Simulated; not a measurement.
All numbers below come from DFT PBE, scalar-relativistic, plane waves, PAW. Settings: cutoff 420 eV, Γ-centred meshes spaced at most about 0.3 Å⁻¹, and about 0.25 Å⁻¹ or finer for metals (2π included), Gaussian smearing. No spin polarisation.

All energies are static (0 K, no zero-point motion).

Two forms of ScB₂ were relaxed alike.

1.

```
Sc B
1.0
     5.25645    0.00000    0.00000
    -2.62822    4.55222    0.00000
     0.00000    0.00000    4.37331
Sc B
3 6
Cartesian
  0.0000 3.0348 0.0000
  2.6282 1.5174 0.0000
  0.0000 0.0000 2.1867
  0.9371 0.0000 0.0000
  2.1597 3.7407 0.0000
  -0.4685 0.8115 0.0000
  2.5118 0.0000 2.1867
  1.3723 2.3769 2.1867
  -1.2559 2.1753 2.1867
```

2.

```
Sc B
1.0
    -1.34528    1.34528    4.30009
     1.34528   -1.34528    4.30009
     1.34528    1.34528   -4.30009
Sc B
1 2
Direct
  0.00000 0.00000 0.00000
  0.71244 0.71244 0.00000
  0.28756 0.28756 0.00000
```

Task: Which is lower in energy, and by how much?

Result: Cell 1 is lower, by 23 meV/atom. Cell 1 has space group P-62m (No. 189), 11.6 Å³/atom and no gap on its mesh; cell 2 has the MoSi2 (C11b) type, space group I4/mmm (No. 139), 10.4 Å³/atom and no gap. Counting B atoms around Sc (those within 1.25 times the shortest such distance or 1.15 times the sum of covalent radii; a plus sign parts nearer from farther groups; a slash parts the counts of unlike sites), cell 1 has Sc 3+6/9+3 and cell 2 has Sc 10. Cell 1 holds B–B units of three or more atoms (shortest 1.62 Å); in cell 2 the shortest B–B distance is 2.01 Å, near bonding range too. The lower one is the more open, so pressure narrows the difference. Even the lower one lies +0.42 eV/atom against the reference forms of the elements (uncorrected), so neither is stable at this level. Both come from invented guesses. The lowest form computed isn't among them: it has the AlB2 type, space group P6/mmm (No. 191), 10.0 Å³/atom, is reached from a cell as deposited in COD and lies 1.27 eV/atom below the best shown.

For metals, differences of a few meV/atom aren't resolved. Cells relaxed within their symmetry can be saddle points. Some candidate types were left out of the draw beforehand, so a known form may be missing.
